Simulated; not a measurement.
## ZnS with Cd replacing Zn: a ladder of calculations

Cell of run 1: a supercell of ZnS (space group P6_3mc) built from a COD entry, with all atoms left at the host's positions.

Space group P31m (No. 157); a = 6.6211, c = 12.5200 Å, γ = 120.00°.

```
site  Wyckoff  site symmetry       x       y       z
  Cd       1a            3.m  0.0000  0.0000  0.0000
 Zn2       2b            3..  0.3333  0.6667  0.0000
 Zn4       1a            3.m  0.0000  0.0000  0.5000
 Zn5       2b            3..  0.3333  0.6667  0.5000
 Zn7       3c            ..m  0.3333  0.3333  0.2500
Zn10       3c            ..m  0.3333  0.0000  0.7500
 S13       1a            3.m  0.0000  0.0000  0.1875
 S14       2b            3..  0.3333  0.6667  0.1875
 S16       1a            3.m  0.0000  0.0000  0.6875
 S17       2b            3..  0.3333  0.6667  0.6875
 S19       3c            ..m  0.3333  0.3333  0.4375
 S22       3c            ..m  0.3333  0.0000  0.9375
```

One atom of each set is listed.

Relaxed positions (PBE, cell held):

Cd (0.0000, 0.0000, 0.9995)
Zn2 (0.3333, 0.6667, 0.0013)
Zn4 (0.0000, 0.0000, 0.5009)
Zn5 (0.3333, 0.6667, 0.4995)
Zn7 (0.3368, 0.3368, 0.2528)
Zn10 (0.3364, 0.0000, 0.7469)
S13 (0.0000, 0.0000, 0.1991)
S14 (0.3333, 0.6667, 0.1879)
S16 (0.0000, 0.0000, 0.6883)
S17 (0.3333, 0.6667, 0.6848)
S19 (0.3338, 0.3338, 0.4392)
S22 (0.3546, 0.0000, 0.9327)

All runs are DFT with the program (plane waves and PAW, scalar-relativistic unless spin–orbit coupling is named, Γ-centred meshes, Fermi–Dirac smearing where given) in this cell.

Run 1: PBE, atoms at the host's positions; 420 eV, 3×3×2 k-points, smearing 0.01 eV.
Run 2: PBE, atoms relaxed; 420 eV, 3×3×2 k-points, smearing 0.01 eV.
Run 3: r2SCAN, at the relaxed atoms; 500 eV, 3×3×2 k-points, smearing 0.01 eV.

```csv
run,Cd V_zz (η),Zn7 V_zz (η),S19 V_zz (η),S22 V_zz (η)
1,0.47 (0.00),0.068 (0.46),0.22 (0.05),-1.24 (0.40)
2,?,?,?,?
3,0.48 (0.00),-0.53 (0.38),-0.56 (0.77),1.43 (0.29)
```

V_zz in 10²¹ V/m²; 4 of the 12 sets of like atoms are followed.

(1) Estimate the row of run 2.

Answers

(1) Cd: 0.46 (0.00); Zn7: -0.52 (0.40); S19: -0.56 (0.75); S22: 1.41 (0.30). It lies nearest to run 3, from whose tensors on these sites it differs by 0.03 at most (largest principal value of the difference, on S22). Taken one at a time, the positions of the atoms (as given or relaxed) move the tensors on these sites by up to 0.87 (largest principal value of the change, on S22), the functional (r2SCAN with its higher cutoff) by 0.03 (S22). On some sites the largest principal value moves to another axis from run to run, and the sign of V_zz can flip with it.

The defect repeats with the cell of 24 atoms, so it feels its images: sites between two images don't show the values beside a lone defect, and zeros or small values of η there can come from the images' arrangement. S and Zn carry a gradient in the pure host already, so the values there aren't the defect's effect alone. Without spin–orbit coupling (the program notes it for Cd) the gradients can shift by some per cent, and by up to a factor of two, as the program warns. The relaxation keeps the site symmetry 3m of the start, so the impurity can move only along its axis; a start off the site could end lower. With these PAW files V_zz is typically within 2 to 3 % of all-electron values, but misses above 10 % occur on Zn. In run 1 the atoms aren't at the calculated equilibrium (largest force 1.9 eV/Å).

Cost: 3 timed runs behind this (inputs of 24 atoms) needed 31 to 82 s of wall time each, on one thread of Intel Xeon 6975P-C (Granite Rapids). Launch command: `dft run input.yaml --threads 1 --pin off --max-ram 3072MiB --backend cpu --events-out ev --progress --plain --runs-dir out`. The machines were shared with other jobs. The program was a development build.
